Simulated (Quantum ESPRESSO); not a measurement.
# SiO2 (P4_2/mnm) in Quantum ESPRESSO: further runs, part 3 of 4

Quantum ESPRESSO 7.5. The steps go on from the part before.

## 4. Dielectric tensor, LDA

pw.in reads:

```
&CONTROL
  calculation = 'scf'
  prefix = 'pwscf'
  outdir = './tmp'
  pseudo_dir = './pseudo'
  tprnfor = .true.
  tstress = .true.
  disk_io = 'low'
/
&SYSTEM
  ibrav = 0
  celldm(1) = 8
  nat = 6
  ntyp = 2
  ecutwfc = 45
  ecutrho = 360
  nbnd = 24
  occupations = 'smearing'
  smearing = 'fd'
  degauss = 0.00367493
/
&ELECTRONS
  conv_thr = 1.2d-09
  electron_maxstep = 120
  mixing_beta = 0.5
/
ATOMIC_SPECIES
Si    28.0850 si_lda_v1.uspp.F.UPF
O     15.9990 o_lda_v1.2.uspp.F.UPF
CELL_PARAMETERS alat
  0.9999412561570   0.0000000000000   0.0000000000000
  0.0000000000000   0.9999412561570   0.0000000000000
  0.0000000000000   0.0000000000000   0.6362459835061
ATOMIC_POSITIONS crystal
Si     0.0000000000    0.0000000000    0.0000000000
Si     0.5000000000    0.5000000000    0.5000000000
O      0.8068390000    0.1931610000    0.5000000000
O      0.3068390000    0.3068390000    0.0000000000
O      0.1931610000    0.8068390000    0.5000000000
O      0.6931610000    0.6931610000    0.0000000000
K_POINTS automatic
4 4 8 1 1 1
```

scf2.in reads:

```
&CONTROL
  calculation = 'scf'
  prefix = 'pwscf'
  outdir = './tmp'
  pseudo_dir = './pseudo'
  tprnfor = .true.
  tstress = .true.
  disk_io = 'low'
/
&SYSTEM
  ibrav = 0
  celldm(1) = 8
  nat = 6
  ntyp = 2
  ecutwfc = 45
  ecutrho = 360
  nbnd = 24
  occupations = 'fixed'
/
&ELECTRONS
  conv_thr = 1d-13
  electron_maxstep = 120
  mixing_beta = 0.5
  startingpot = 'file'
  startingwfc = 'file'
/
ATOMIC_SPECIES
Si    28.0850 si_lda_v1.uspp.F.UPF
O     15.9990 o_lda_v1.2.uspp.F.UPF
CELL_PARAMETERS alat
  0.9999412561570   0.0000000000000   0.0000000000000
  0.0000000000000   0.9999412561570   0.0000000000000
  0.0000000000000   0.0000000000000   0.6362459835061
ATOMIC_POSITIONS crystal
Si     0.0000000000    0.0000000000    0.0000000000
Si     0.5000000000    0.5000000000    0.5000000000
O      0.8068390000    0.1931610000    0.5000000000
O      0.3068390000    0.3068390000    0.0000000000
O      0.1931610000    0.8068390000    0.5000000000
O      0.6931610000    0.6931610000    0.0000000000
K_POINTS automatic
4 4 8 1 1 1
```

ph.in reads:

```
dielectric of SiO2
&INPUTPH
  prefix = 'pwscf'
  outdir = './tmp'
  tr2_ph = 1d-18
  fildyn = 'dyn'
  niter_ph = 90
  alpha_mix(1) = 0.7
  epsil = .true.
  trans = .false.
  zeu = .true.
/
0.0000000000 0.0000000000 0.0000000000
```

Potentials or basis: GBRV 1.5 LDA.

Started as:

```sh
OMP_NUM_THREADS=1 pw.x -in pw.in > pw.out
OMP_NUM_THREADS=1 pw.x -in scf2.in > scf2.out
OMP_NUM_THREADS=1 ph.x -in ph.in > ph.out
```

pw.out:

```text
This program is part of the open-source Quantum ESPRESSO suite
     for quantum simulation of materials; please cite
[... 9 lines left out ...]
     --------------------
     sticks:   dense  smooth     PW     G-vecs:    dense   smooth      PW
     Sum        1829     917    277                37555    13305    2215

     Using Slab Decomposition

     bravais-lattice index     =            0
     lattice parameter (alat)  =       8.0000  a.u.
     unit-cell volume          =     325.7197 (a.u.)^3
     number of atoms/cell      =            6
     number of atomic types    =            2
     number of electrons       =        32.00
     number of Kohn-Sham states=           24
     kinetic-energy cutoff     =      45.0000  Ry
     charge density cutoff     =     360.0000  Ry
     scf convergence threshold =      1.2E-09
     mixing beta               =       0.5000
     number of iterations used =            8  plain     mixing
     Exchange-correlation= SLA  PZ   NOGX NOGC
                           (   1   1   0   0   0   0   0)

     celldm(1)=   8.000000  celldm(2)=   0.000000  celldm(3)=   0.000000
     celldm(4)=   0.000000  celldm(5)=   0.000000  celldm(6)=   0.000000

     crystal axes: (cart. coord. in units of alat)
               a(1) = (   0.999941   0.000000   0.000000 )
               a(2) = (   0.000000   0.999941   0.000000 )
               a(3) = (   0.000000   0.000000   0.636246 )

     reciprocal axes: (cart. coord. in units 2 pi/alat)
               b(1) = (  1.000059  0.000000  0.000000 )
               b(2) = (  0.000000  1.000059  0.000000 )
               b(3) = (  0.000000  0.000000  1.571719 )

     PseudoPot. # 1 for Si read from file:
     si_lda_v1.uspp.F.UPF
     Pseudo is Ultrasoft + core correction, Zval =  4.0
     Generated by new atomic code, or converted to UPF format
     Using radial grid of  899 points,  6 beta functions with:
                l(1) =   0
                l(2) =   0
                l(3) =   1
                l(4) =   1
                l(5) =   2
                l(6) =   2
     Q(r) pseudized with  8 coefficients,  rinner =    0.900   0.900   0.900
                                                       0.900   0.900

     PseudoPot. # 2 for O  read from file:
     o_lda_v1.2.uspp.F.UPF
     Pseudo is Ultrasoft + core correction, Zval =  6.0
     Generated by new atomic code, or converted to UPF format
     Using radial grid of  737 points,  5 beta functions with:
                l(1) =   0
                l(2) =   0
                l(3) =   1
                l(4) =   1
                l(5) =   2
     Q(r) pseudized with  8 coefficients,  rinner =    0.900   0.900   0.900
                                                       0.900   0.900

     atomic species   valence    mass     pseudopotential
     Si                4.00    28.08500     Si( 1.00)
     O                 6.00    15.99900     O ( 1.00)

     16 Sym. Ops., with inversion, found ( 8 have fractional translation)

   Cartesian axes

     site n.     atom                  positions (alat units)
         1        Si     tau(   1) = (   0.0000000   0.0000000   0.0000000  )
         2        Si     tau(   2) = (   0.4999706   0.4999706   0.3181230  )
         3        O      tau(   3) = (   0.8067916   0.1931497   0.3181230  )
         4        O      tau(   4) = (   0.3068210   0.3068210   0.0000000  )
         5        O      tau(   5) = (   0.1931497   0.8067916   0.3181230  )
         6        O      tau(   6) = (   0.6931203   0.6931203   0.0000000  )

     number of k points=    12  Fermi-Dirac smearing, width (Ry)=  0.0037
                       cart. coord. in units 2pi/alat
        k(    1) = (   0.1250073   0.1250073   0.0982324), wk =   0.1250000
        k(    2) = (   0.1250073   0.1250073   0.2946973), wk =   0.1250000
        k(    3) = (   0.1250073   0.1250073   0.4911622), wk =   0.1250000
        k(    4) = (   0.1250073   0.1250073   0.6876271), wk =   0.1250000
        k(    5) = (   0.1250073   0.3750220   0.0982324), wk =   0.2500000
        k(    6) = (   0.1250073   0.3750220   0.2946973), wk =   0.2500000
        k(    7) = (   0.1250073   0.3750220   0.4911622), wk =   0.2500000
        k(    8) = (   0.1250073   0.3750220   0.6876271), wk =   0.2500000
        k(    9) = (   0.3750220   0.3750220   0.0982324), wk =   0.1250000
        k(   10) = (   0.3750220   0.3750220   0.2946973), wk =   0.1250000
        k(   11) = (   0.3750220   0.3750220   0.4911622), wk =   0.1250000
        k(   12) = (   0.3750220   0.3750220   0.6876271), wk =   0.1250000

     Dense  grid:    37555 G-vectors     FFT dimensions: (  50,  50,  32)

     Smooth grid:    13305 G-vectors     FFT dimensions: (  36,  36,  24)

     Check: negative core charge=   -0.000001

     Initial potential from superposition of free atoms

     starting charge      31.9988, renormalised to      32.0000
     Starting wfcs are   24 randomized atomic wfcs

     Self-consistent Calculation

     iteration #  1     ecut=    45.00 Ry     beta= 0.50
     Davidson diagonalization with overlap
     ethr =  1.00E-02,  avg # of iterations =  4.8

     total energy              =    -148.75611146 Ry
     estimated scf accuracy    <       1.11650250 Ry

     iteration #  2     ecut=    45.00 Ry     beta= 0.50
     Davidson diagonalization with overlap
     ethr =  3.49E-03,  avg # of iterations =  2.2

     total energy              =    -149.06706200 Ry
     estimated scf accuracy    <       0.10493483 Ry

     iteration #  3     ecut=    45.00 Ry     beta= 0.50
     Davidson diagonalization with overlap
     ethr =  3.28E-04,  avg # of iterations =  5.4

     total energy              =    -149.07921694 Ry
     estimated scf accuracy    <       0.00762130 Ry

     iteration #  4     ecut=    45.00 Ry     beta= 0.50
     Davidson diagonalization with overlap
     ethr =  2.38E-05,  avg # of iterations =  5.8

     total energy              =    -149.07985991 Ry
     estimated scf accuracy    <       0.00126579 Ry

     iteration #  5     ecut=    45.00 Ry     beta= 0.50
     Davidson diagonalization with overlap
     ethr =  3.96E-06,  avg # of iterations =  2.6
[... 8 lines left out ...]
     total energy              =    -149.08012438 Ry
     estimated scf accuracy    <       0.00000167 Ry

     iteration #  7     ecut=    45.00 Ry     beta= 0.50
     Davidson diagonalization with overlap
     ethr =  5.21E-09,  avg # of iterations =  2.0

     total energy              =    -149.08012487 Ry
     estimated scf accuracy    <       0.00000013 Ry

     iteration #  8     ecut=    45.00 Ry     beta= 0.50
     Davidson diagonalization with overlap
     ethr =  4.05E-10,  avg # of iterations =  1.1

     total energy              =    -149.08012487 Ry
     estimated scf accuracy    <       0.00000002 Ry

     iteration #  9     ecut=    45.00 Ry     beta= 0.50
     Davidson diagonalization with overlap
     ethr =  4.81E-11,  avg # of iterations =  2.0

     End of self-consistent calculation

          k = 0.1250 0.1250 0.0982 (  1667 PWs)   bands (ev):

   -12.1353  -9.3706  -8.7915  -8.1645  -0.7210   2.7668   3.3128   4.1517
     4.3718   5.2360   6.2641   6.4116   6.9818   8.2767   8.6422   9.4208
    15.3568  16.5529  17.9007  18.2993  20.5336  21.4067  22.3945  22.7176

          k = 0.1250 0.1250 0.2947 (  1661 PWs)   bands (ev):

   -11.7395  -9.1710  -8.5873  -8.1201  -0.5539   2.4977   3.6204   3.6406
     4.4431   4.4649   5.3448   5.5145   5.9585   8.2226   8.3972   9.1702
    16.2920  18.2363  19.2884  19.7296  19.7496  22.0355  22.6026  22.7310

          k = 0.1250 0.1250 0.4912 (  1666 PWs)   bands (ev):

   -11.0069  -8.9711  -8.2707  -8.1134  -0.4089   2.1375   2.2530   3.5497
     3.9586   4.2767   4.4298   5.4328   5.6465   7.7921   7.8729   8.5382
    17.0658  19.1939  19.6868  21.0030  21.1477  22.1365  22.7516  22.8470

          k = 0.1250 0.1250 0.6876 (  1662 PWs)   bands (ev):

   -10.0845  -9.2634  -8.0675  -8.0221  -0.1905   0.8732   2.4307   2.7574
     3.0723   3.8619   5.0416   5.8614   6.3854   7.1988   7.2226   7.6282
    17.6364  18.5921  19.8881  21.5025  21.8414  21.9809  22.6825  22.7272

          k = 0.1250 0.3750 0.0982 (  1665 PWs)   bands (ev):

   -11.5308 -10.4601  -8.5680  -8.1796   0.1099   1.4336   3.9962   4.8675
     5.1207   5.4558   6.1115   6.5098   6.6679   7.1624   8.4491   8.7784
    16.4287  17.1235  18.3179  18.7423  20.5242  21.0676  21.8189  23.0947
[... 21 lines left out ...]
   -11.0383 -10.4501  -9.0397  -8.6683   1.0881   1.9156   3.7198   4.6180
     5.2265   5.7739   5.9272   6.4560   6.5790   7.3259   7.7504   8.2586
    16.5248  16.9431  18.9776  19.3568  21.0867  21.9731  22.5040  22.9865

          k = 0.3750 0.3750 0.2947 (  1659 PWs)   bands (ev):

   -10.7034 -10.1631  -8.8156  -8.5088   0.9376   1.2959   3.7091   3.7187
     4.3895   4.8680   5.2301   6.1881   6.8588   7.7303   7.8494   8.4613
    17.1606  17.6085  20.0647  20.5246  20.9047  21.7664  22.2939  22.6472

          k = 0.3750 0.3750 0.4912 (  1646 PWs)   bands (ev):

   -10.1272  -9.7094  -8.4645  -8.3071   0.0999   0.3516   2.7840   2.8907
     3.5165   4.8204   4.9811   6.3195   7.2686   7.7754   7.9332   8.4134
    17.0078  17.3190  20.6365  20.9416  20.9888  21.3260  23.1461  23.2204

          k = 0.3750 0.3750 0.6876 (  1639 PWs)   bands (ev):

    -9.5532  -9.3787  -8.2262  -8.1851  -0.7182  -0.3961   1.9291   2.0488
     3.6219   5.0052   5.1950   6.3906   7.5845   7.6887   7.9335   8.2558
    16.6324  16.7554  20.1504  20.4644  20.9881  21.2644  23.0436  23.5184

     the Fermi energy is    12.5641 ev

!    total energy              =    -149.08012487 Ry
     estimated scf accuracy    <          2.7E-10 Ry
     smearing contrib. (-TS)   =       0.00000000 Ry
     internal energy E=F+TS    =    -149.08012487 Ry

     The total energy is F=E-TS. E is the sum of the following terms:
     one-electron contribution =     -16.72347990 Ry
     hartree contribution      =      32.23302442 Ry
     xc contribution           =     -38.34249689 Ry
     ewald contribution        =    -126.24717250 Ry

     convergence has been achieved in   9 iterations

     Forces acting on atoms (cartesian axes, Ry/au):

     atom    1 type  1   force =     0.00000000    0.00000000    0.00000000
     atom    2 type  1   force =     0.00000000    0.00000000    0.00000000
     atom    3 type  2   force =     0.00326385   -0.00326385    0.00000000
     atom    4 type  2   force =     0.00326385    0.00326385    0.00000000
     atom    5 type  2   force =    -0.00326385    0.00326385    0.00000000
     atom    6 type  2   force =    -0.00326385   -0.00326385   -0.00000000

     Total force =     0.009232     Total SCF correction =     0.000010

     Computing stress (Cartesian axis) and pressure

          total   stress  (Ry/bohr**3)                   (kbar)     P=     -135.37
  -0.00089129   0.00000000   0.00000000         -131.11        0.00        0.00
   0.00000000  -0.00089129   0.00000000            0.00     -131.11        0.00
   0.00000000   0.00000000  -0.00097812            0.00        0.00     -143.89

=------------------------------------------------------------------------------=
   JOB DONE.
=------------------------------------------------------------------------------=
```

Wall time 4.2 min (1 thread of Intel Xeon at 2.50GHz (Skylake/Cascade Lake), shared host); peak memory 0.17 GiB.

What came out:

```
Free energy                             : -2028.3384 eV
Pressure                                : -13.5 GPa
Largest force                           : 0.119 eV/Å
Electronic dielectric tensor (diagonal) : 3.44, 3.44, 3.62
Born charges (mean of the diagonal)     : Si +3.93; O -1.97 e
```

Forces in eV/Å, atoms in the order of the input:
```
Si   0.000  0.000  0.000
Si   0.000  0.000  0.000
O    0.084 -0.084  0.000
O    0.084  0.084  0.000
O   -0.084  0.084  0.000
O   -0.084 -0.084  0.000
```

Levels at points of the mesh, in eV from the valence-band top:
```csv
k point,band 12,band 13,band 14,band 15,band 16,band 17,band 18,band 19,band 20,band 21
"(0.12, 0.12, 0.06)",-3.01,-2.44,-1.14,-0.78,0.00,5.94,7.13,8.48,8.88,11.11
```

Electronic dielectric tensor:
```
3.44 0.00 0.00
0.00 3.44 0.00
0.00 0.00 3.62
```

Born effective charge tensors (e):
atom 1, Si
```
3.84 0.40 0.00
0.40 3.84 0.00
0.00 0.00 4.10
```
atom 2, Si
```
 3.84 -0.40  0.00
-0.40  3.84  0.00
 0.00  0.00  4.10
```
atom 3, O
```
-1.92  0.60  0.00
 0.60 -1.92  0.00
 0.00  0.00 -2.05
```
atom 4, O
```
-1.92 -0.60  0.00
-0.60 -1.92  0.00
 0.00  0.00 -2.05
```
atom 5, O
```
-1.92  0.60  0.00
 0.60 -1.92  0.00
 0.00  0.00 -2.05
```
atom 6, O
```
-1.92 -0.60  0.00
-0.60 -1.92  0.00
 0.00  0.00 -2.05
```

Caveat: the cell is more than 3 GPa from zero pressure, which shifts response properties.

(Part 3 of 4 ends here.)
